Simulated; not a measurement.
# HgI2 (Cmc2_1): reference runs

Aim: a first look at HgI2 with PBEsol, on the cell as given and on a disturbed one.

All numbers are computed with an electronic-structure code; they aren't measurements. Logs are shortened: lines on timing, memory, paths and dates and some standing lists are left out, and cuts for length are marked.

**1. The crystal as given**

Symmetry: Cmc2_1, No. 36, orthorhombic system. Conventional cell: a = 4.734 Å, b = 7.408 Å, c = 13.943 Å, α = 90.00°, β = 90.00°, γ = 90.00°. Around Hg (site symmetry m) lie 2 I at 2.63 Å. Around I (site symmetry m) lie 1 Hg at 2.63 Å. Around I (site symmetry m) lie 1 Hg at 2.63 Å.

**2. Single point, PBEsol**

The input, input.yaml:

```yaml
crystal:
  lattice:
    - [2.3668, -3.70415, 0.0]
    - [2.3668, 3.70415, 0.0]
    - [0.0, 0.0, 13.943]
  atoms:
    - { symbol: Hg, position: [0.3414, 0.6586, 0.5039] }
    - { symbol: Hg, position: [0.6586, 0.3414, 0.0039] }
    - { symbol: I, position: [0.5931, 0.4069, 0.3711] }
    - { symbol: I, position: [0.4069, 0.5931, 0.8711] }
    - { symbol: I, position: [0.0894, 0.9106, 0.6368] }
    - { symbol: I, position: [0.9106, 0.0894, 0.1368] }
kpoints:
  mp_grid: { grid: [7, 7, 2] }
scf:
  occupations: { method: fermi_dirac, width: 0.05 }
hamiltonian:
  xc: pbesol
  pseudopotentials: { kind: all_electron, lapw: { basis_error: 0.001 } }
output:
  forces: true
  stress: true
  eigenvalues: true
  populations: true
```

Potentials or basis: all-electron LAPW, scalar-relativistic.

Run with:

```
$ dft run input.yaml --threads 4 --pin off --max-ram 12288MiB --backend cpu --events-out ev --progress --plain --runs-dir out
```

What it wrote:

```text
Warning: RAYON_NUM_THREADS=4 ignored (pool sized by the plan → 4); use --threads N
Hg: projections on atomic orbitals take those of the free atom 1s2 2s2 2p6 3s2 3p6 3d10 4s2 4p6 4d10 4f14 5s2 5p6 5d10 6s2, of charge +0.00 (hamiltonian.pseudopotentials.projection_atoms)
I: projections on atomic orbitals take those of the free atom 1s2 2s2 2p6 3s2 3p6 3d10 4s2 4p6 4d10 5s2 5p5, of charge +0.00 (hamiltonian.pseudopotentials.projection_atoms)
LAPW: plane waves up to 8.864 Å⁻¹, error target 1.0e-3 eV per atom; small_component_spin mean_spin; I in spheres of 1.297 Å, 25 of its electrons in bands, Dirac shells []; Hg in spheres of 1.331 Å, 44 of its electrons in bands, Dirac shells [] (how accurate: hamiltonian.pseudopotentials.lapw.basis_error, Limitations)
Engine: dft, x86_64-unknown-linux-gnu
Pseudopotentials: kind: all_electron
Pseudopotential: Hg, LAPW, valence charge 44, lapw/all_electron/scalar/gaussian/Hg, Koelling and Harmon's equation, gaussian nucleus
Pseudopotential: I, LAPW, valence charge 25, lapw/all_electron/scalar/gaussian/I, Koelling and Harmon's equation, gaussian nucleus
Functional definition: PBEsol
  exchange = pbesol_x
  correlation = pbesol_c
Crystal: 6 atoms, lattice volume = 244.476 Å³
Basis set: ecut = 299.3745553964341 eV, 2863 PW (Γ), exchange–correlation at level 2
Bands: 113, of which v1, the nominal top of the filled ones, is band 94 counted from 1 (93 counted from 0)
Symmetry: 4 space group operations
Space group: Cmc21 (ITA 36), of the structure as read, at distance tolerance 6.3e-5 Å
k-points: 32 of 98
Non-local potential: Hg, projectors of the file, none
Non-local potential: I, projectors of the file, none
Initial density: superposition of atomic densities (chi_scale 0.1, normalization cell, long waves kept (reshape's long-wave potential 0.40 eV rms))
Initial wavefunctions: plane waves of lowest kinetic energy (no species holds an atomic orbital)
Functional: x = pbesol(κ = 0.804, μ = 0.12345679012345678), c = pbesol(β = 0.046)
iter 1 solved again at ethr=1.20e-3 eV; its pass at ethr=1.00e-1 eV (dr2=2.26e0 eV) is discarded
SCF iter   1: F=—  HF=-1841616.455493 eV  |F-HF|=—  |Δ(HF+E_count)|=         —  Δρ=1.76e-2  dr2=2.26e0  ethr=1.20e-3  ⟨swp⟩=2.0  Hψ=22354  notcnv=0
preconditioner: auto → Resta (q_TF=auto, 2.611 Å⁻¹)  ε∞=3.1  [insulator: Δε(μ)=2.371 eV  Ē_g=11.742 eV  σ=0.050 eV  W_gap=1.00  n_scr=64 (ndim 8)  ℏωp=17.1 eV  f_vac=0.323  D(μ)=0.00/eV (n_scr^D=0)  ε∞_Penn≈3.1]
SCF iter   2: F=—  HF=-1841615.666285 eV  |F-HF|=—  |Δ(HF+E_count)|=   7.89e-1  Δρ=7.68e-3  dr2=2.71e-1  ethr=1.20e-3  ⟨swp⟩=3.0  Hψ=11197  notcnv=0
SCF iter   3: F=—  HF=-1841615.593933 eV  |F-HF|=—  |Δ(HF+E_count)|=   7.24e-2  Δρ=4.67e-3  dr2=1.12e-1  ethr=1.44e-4  ⟨swp⟩=2.0  Hψ=10300  notcnv=0
iter 4 solved again at ethr=3.40e-6 eV; its pass at ethr=5.98e-5 eV (dr2=6.39e-3 eV) is discarded
SCF iter   4: F=—  HF=-1841615.566770 eV  |F-HF|=—  |Δ(HF+E_count)|=         —  Δρ=1.30e-3  dr2=6.37e-3  ethr=3.40e-6  ⟨swp⟩=2.0  Hψ=18267  notcnv=0
the basis was enlarged: its passes take 1.1 MiB over the memory plan, 4 of 4 planned eigensolver slots
SCF iter   5: F=—  HF=-1841615.565358 eV  |F-HF|=—  |Δ(HF+E_count)|=   1.41e-3  Δρ=3.95e-4  dr2=6.14e-4  ethr=3.39e-6  ⟨swp⟩=2.0  Hψ=10276  notcnv=0
SCF iter   6: F=—  HF=-1841615.565694 eV  |F-HF|=—  |Δ(HF+E_count)|=   3.36e-4  Δρ=1.38e-4  dr2=8.10e-5  ethr=3.26e-7  ⟨swp⟩=3.0  Hψ=10499  notcnv=0
SCF iter   7: F=—  HF=-1841615.565777 eV  |F-HF|=—  |Δ(HF+E_count)|=   8.37e-5  Δρ=4.31e-5  dr2=9.93e-6  ethr=4.31e-8  ⟨swp⟩=3.0  Hψ=10664  notcnv=0
SCF iter   8: F=—  HF=-1841615.565779 eV  |F-HF|=—  |Δ(HF+E_count)|=   1.39e-6  Δρ=1.83e-5  dr2=1.66e-6  ethr=5.28e-9  ⟨swp⟩=3.0  Hψ=10639  notcnv=0
SCF iter   9: F=-1841615.565782 eV  HF=-1841615.565782 eV  |F-HF|=1.82e-7  |Δ(HF+E_count)|=   3.02e-6  Δρ=5.11e-6  dr2=8.60e-8  ethr=8.82e-10  ⟨swp⟩=3.0  Hψ=10812  notcnv=0
SCF 1 converged in 9 iterations: F = -1841615.565782 eV  dr2 = 8.60e-8
SCF converged after 9 iterations
Free energy (F): -1841615.565782 eV
Harris-Foulkes:  -1841615.565782 eV  (|F-HF|=1.82e-7)
Internal energy: -1841615.565782 eV  (E = F + TS)
E sigma→0 (E₀):  -1841615.565782 eV
Fermi energy:    7.668611 eV
--- Per-component energies (eV) ---
  E_band       = -15705.790547
  E_kinetic    = 2040380.980307
  E_xc         = -39410.482848
  E_electrostatic = -3842586.063241  (all electrons and nuclei)
  E_smearing   = -0.000000  (= −TS)
  E_closure    = 0.000000  (closes the sum)
  E_atoms      = -1841605.926247  (free atoms, spherical and without spin; not in F)
  Σ components = -1841615.565782   (vs F -1841615.565782, Δ=0.00e0)
  Basis errors (estimates in eV, not in F): energy 5.5e-4 per atom: plane waves 5.0e-4 (2.9e-4 summed), levels above the bands 6.0e-77, relativity 1.6e-8, radial functions 4.3e-5, core shells 9.1e-8; eigenvalues (radial functions only) 1.9e-6; not estimated: angular momenta, meshes, grids; target (lapw.basis_error) 1.0e-3; muffin-tin radii I 1.297 Å, Hg 1.331 Å
--- Forces (eV/Å), atoms counted from 1 ---
  atom   1  Hg     0.00000000     0.00751062     0.00359130
  atom   2  Hg     0.00000000    -0.00751062     0.00359130
  atom   3  I      0.00000000    -0.09894888    -0.00414206
  atom   4  I      0.00000000     0.09894888    -0.00414206
  atom   5  I      0.00000000     0.04939675     0.00054140
  atom   6  I      0.00000000    -0.04939675     0.00054140
  max |Σ_I F_I| component: 1.87e-5 eV/Å
--- Stress (GPa, compression-positive) ---
       -0.257222       0.000000       0.000000
        0.000000       0.040166       0.000000
        0.000000       0.000000      -0.279249
  P = ⅓ Tr σ = -0.1654 GPa (-1.654 kbar)
--- Band table (eV; the first three rows and the last of 32) ---
  k-point 0: bands = ["-337.4005", "-337.4005", "-337.3973", "-337.3973", "-337.3464", "-337.3464", "-337.3437", "-337.3437", "-337.3404", "-337.3404", "-167.2280", "-167.2280", "-167.2160", "-167.2160", "-114.4159", "-114.4159", "-114.4071", "-114.4071", "-114.2362", "-114.2362", "-114.2241", "-114.2241", "-114.2191", "-114.2191", "-114.2141", "-114.2141", "-107.3207", "-107.3207", "-85.3179", "-85.3179", "-85.3178", "-85.3178", "-85.2810", "-85.2810", "-85.2786", "-85.2786", "-85.2694", "-85.2694", "-85.2666", "-85.2666", "-85.2659", "-85.2659", "-55.8507", "-55.8507", "-55.6696", "-55.6696", "-55.6606", "-55.6606", "-37.3167", "-37.3166", "-37.3068", "-37.3067", "-37.2614", "-37.2614", "-37.2509", "-37.2509", "-37.2477", "-37.2477", "-37.2435", "-37.2435", "-37.0988", "-37.0988", "-37.0982", "-37.0982", "-37.0843", "-37.0843", "-37.0838", "-37.0838", "-5.5269", "-5.3400", "-5.0275", "-4.7804", "0.1040", "0.2116", "0.5644", "0.5846", "0.6100", "0.6109", "0.9982", "0.9985", "1.0708", "1.0719", "2.7585", "3.1835", "4.5588", "5.3475", "6.0887", "6.2707", "6.3205", "6.4446", "6.4526", "6.4870", "6.5288", "6.5655", "8.7722", "9.8943", "10.7197", "10.8562", "11.9349", "11.9884", "13.6503", "14.0495", "14.0644", "14.7328", "15.1589", "15.5251", "15.5495", "15.5640", "15.7615", "15.7928", "15.9675", "15.9948", "16.3436"]
  k-point 1: bands = ["-337.4005", "-337.4005", "-337.3973", "-337.3973", "-337.3464", "-337.3464", "-337.3437", "-337.3437", "-337.3404", "-337.3404", "-167.2280", "-167.2280", "-167.2160", "-167.2160", "-114.4159", "-114.4159", "-114.4071", "-114.4071", "-114.2362", "-114.2362", "-114.2241", "-114.2241", "-114.2191", "-114.2191", "-114.2141", "-114.2141", "-107.3207", "-107.3207", "-85.3179", "-85.3179", "-85.3178", "-85.3178", "-85.2810", "-85.2810", "-85.2786", "-85.2786", "-85.2694", "-85.2694", "-85.2666", "-85.2666", "-85.2659", "-85.2659", "-55.8507", "-55.8507", "-55.6696", "-55.6696", "-55.6606", "-55.6606", "-37.3166", "-37.3166", "-37.3068", "-37.3068", "-37.2614", "-37.2614", "-37.2509", "-37.2509", "-37.2477", "-37.2477", "-37.2435", "-37.2435", "-37.0988", "-37.0988", "-37.0982", "-37.0982", "-37.0843", "-37.0843", "-37.0838", "-37.0838", "-5.4537", "-5.4537", "-4.8841", "-4.8841", "0.1602", "0.1602", "0.5732", "0.5732", "0.6105", "0.6105", "0.9984", "0.9984", "1.0713", "1.0713", "2.9270", "2.9270", "5.0267", "5.0267", "6.1272", "6.1272", "6.2925", "6.2925", "6.4689", "6.4689", "6.6203", "6.6203", "9.3374", "9.3374", "10.8061", "10.8061", "11.9624", "11.9624", "13.8401", "13.8401", "14.4405", "14.4405", "15.2131", "15.2131", "15.4186", "15.4186", "15.8693", "15.8693", "16.1347", "16.1347", "16.5983"]
  k-point 2: bands = ["-337.4005", "-337.4005", "-337.3973", "-337.3973", "-337.3464", "-337.3464", "-337.3437", "-337.3437", "-337.3404", "-337.3404", "-167.2280", "-167.2280", "-167.2160", "-167.2160", "-114.4159", "-114.4159", "-114.4071", "-114.4071", "-114.2362", "-114.2362", "-114.2241", "-114.2241", "-114.2191", "-114.2191", "-114.2141", "-114.2141", "-107.3207", "-107.3207", "-85.3179", "-85.3179", "-85.3178", "-85.3178", "-85.2810", "-85.2810", "-85.2786", "-85.2786", "-85.2694", "-85.2694", "-85.2666", "-85.2666", "-85.2659", "-85.2659", "-55.8507", "-55.8507", "-55.6696", "-55.6696", "-55.6606", "-55.6606", "-37.3167", "-37.3166", "-37.3068", "-37.3067", "-37.2614", "-37.2614", "-37.2509", "-37.2509", "-37.2477", "-37.2477", "-37.2435", "-37.2435", "-37.0988", "-37.0988", "-37.0982", "-37.0982", "-37.0843", "-37.0843", "-37.0838", "-37.0838", "-5.4720", "-5.2964", "-5.0005", "-4.7728", "0.1231", "0.2309", "0.5763", "0.5900", "0.6220", "0.6258", "0.9977", "1.0000", "1.0749", "1.0757", "2.8075", "3.1116", "4.5344", "5.2208", "5.8014", "5.8593", "6.0283", "6.2312", "6.2540", "6.4003", "6.4407", "6.5829", "9.0851", "9.7910", "11.1181", "11.2671", "11.8174", "11.9171", "13.5219", "13.8991", "14.1027", "14.5991", "15.0036", "15.1044", "15.2045", "15.5397", "15.7030", "15.8785", "16.0449", "16.4255", "16.6142"]
  k-point 31: bands = ["-337.4005", "-337.4005", "-337.3973", "-337.3973", "-337.3464", "-337.3464", "-337.3437", "-337.3437", "-337.3404", "-337.3404", "-167.2280", "-167.2280", "-167.2160", "-167.2160", "-114.4159", "-114.4159", "-114.4071", "-114.4071", "-114.2362", "-114.2362", "-114.2241", "-114.2241", "-114.2191", "-114.2191", "-114.2141", "-114.2141", "-107.3207", "-107.3207", "-85.3179", "-85.3179", "-85.3178", "-85.3178", "-85.2810", "-85.2810", "-85.2786", "-85.2786", "-85.2694", "-85.2694", "-85.2666", "-85.2666", "-85.2659", "-85.2659", "-55.8508", "-55.8508", "-55.6697", "-55.6697", "-55.6607", "-55.6607", "-37.3167", "-37.3167", "-37.3068", "-37.3068", "-37.2612", "-37.2612", "-37.2507", "-37.2507", "-37.2475", "-37.2475", "-37.2433", "-37.2433", "-37.0986", "-37.0986", "-37.0982", "-37.0982", "-37.0841", "-37.0841", "-37.0838", "-37.0838", "-5.0327", "-5.0327", "-4.8148", "-4.8148", "0.3260", "0.3260", "0.6822", "0.6822", "0.6929", "0.6929", "1.0095", "1.0095", "1.0647", "1.0647", "2.7283", "2.7283", "3.9810", "3.9810", "4.9147", "4.9147", "5.2585", "5.2585", "6.1868", "6.1868", "6.2130", "6.2130", "8.8918", "8.8918", "11.3829", "11.3829", "12.5859", "12.5859", "12.6091", "12.6091", "14.3659", "14.3659", "15.2029", "15.2029", "15.9043", "15.9043", "16.4377", "16.4377", "16.7819", "16.7819", "18.3222"]
--- Löwdin populations: 6 sites ---
  site symbol       q [e]
     0     Hg     79.0668
     1     Hg     79.0668
     2      I     53.3637
     3      I     53.3637
     4      I     53.3642
     5      I     53.3642
  spilling = 0.001103 (of n_electrons = 372.000000)
```

It took 90 s on 4 threads of Intel Xeon Platinum 8375C at 2.90GHz (Ice Lake), shared host; peak memory 1.7 GiB.

Results:

```yaml
Free_energy: -1841615.5658 eV
Pressure: -0.2 GPa
Largest_force: 0.099 eV/Å
Band_gap_on_the_k_mesh: 2.04 eV, indirect (least direct gap 2.21 eV)
Loewdin_charges: Hg +0.93; I -0.36 e
```

Forces in eV/Å, atoms in the order of the input:
```
Hg   0.000  0.008  0.004
Hg   0.000 -0.008  0.004
I    0.000 -0.099 -0.004
I    0.000  0.099 -0.004
I    0.000  0.049  0.001
I    0.000 -0.049  0.001
```

Levels at points of the mesh, in eV from the valence-band top:
| k point | band 92 | band 93 | band 94 | band 95 | band 96 | band 97 |
| --- | --- | --- | --- | --- | --- | --- |
| (0.00, 0.00, 0.00) | -0.13 | -0.09 | -0.05 | 2.15 | 3.27 | 4.10 |
| (0.00, 0.00, -0.50) | -0.15 | 0.00 | 0.00 | 2.72 | 2.72 | 4.19 |

Caveat: the atomic charges don't sum to the cell's charge; spin-orbit coupling is left out, which moves the levels of the heavy elements; an odd mesh through Γ misses points on the zone boundary, where band edges often lie; this functional lacks dispersion, which binds the layers, so the pressure and a relaxed spacing across them are unreliable.

**3. Single point, PBEsol (atoms moved at random, drawn with an rms of 0.05 Å)**

The input, input.yaml:

```yaml
crystal:
  lattice:
    - [2.3668, -3.70415, 0.0]
    - [2.3668, 3.70415, 0.0]
    - [0.0, 0.0, 13.943]
  atoms:
    - { symbol: Hg, position: [0.330695, 0.651344, 0.500831] }
    - { symbol: Hg, position: [0.667464, 0.337522, 0.00416] }
    - { symbol: I, position: [0.594258, 0.417392, 0.371299] }
    - { symbol: I, position: [0.412764, 0.600354, 0.871831] }
    - { symbol: I, position: [0.074888, 0.912936, 0.6368] }
    - { symbol: I, position: [0.911047, 0.096307, 0.138235] }
kpoints:
  mp_grid: { grid: [7, 7, 2] }
scf:
  occupations: { method: fermi_dirac, width: 0.05 }
hamiltonian:
  xc: pbesol
  pseudopotentials: { kind: all_electron, lapw: { basis_error: 0.001 } }
output:
  forces: true
  stress: true
  eigenvalues: true
  populations: true
```

Potentials or basis: all-electron LAPW, scalar-relativistic.

Run with:

```
$ dft run input.yaml --threads 4 --pin off --max-ram 12288MiB --backend cpu --events-out ev --progress --plain --runs-dir out
```

It took 3.1 min on 4 threads of Intel Xeon Platinum 8375C at 2.90GHz (Ice Lake), shared host; peak memory 2.2 GiB.

Results (log left out):

* Free energy: -1841615.5288 eV
* Pressure: -0.2 GPa
* Largest force: 0.917 eV/Å
* Band gap on the k mesh: 2.01 eV, indirect (least direct gap 2.17 eV)
* Loewdin charges: Hg +0.93; I -0.35, -0.37, -0.36 e

Forces in eV/Å, atoms in the order of the input:
```
Hg  -0.007  0.605  0.689
Hg   0.003  0.370 -0.404
I   -0.006 -0.396 -0.338
I   -0.009 -0.063  0.174
I    0.013 -0.256 -0.348
I    0.005 -0.261  0.226
```

Stress tensor (GPa, compression positive):
```
-0.27 -0.03  0.02
-0.03  0.04 -0.07
 0.02 -0.07 -0.25
```

Levels at points of the mesh, in eV from the valence-band top:
```csv
k point,band 91,band 92,band 93,band 94,band 95,band 96,band 97,band 98
"(0.00, 0.00, 0.00)",-0.20,-0.12,-0.11,-0.05,2.11,3.23,4.09,4.22
"(0.00, 0.00, -0.50)",-0.20,-0.12,-0.03,0.00,2.66,2.70,4.17,4.18
```

Caveat: the atomic charges don't sum to the cell's charge; spin-orbit coupling is left out, which moves the levels of the heavy elements; an odd mesh through Γ misses points on the zone boundary, where band edges often lie.
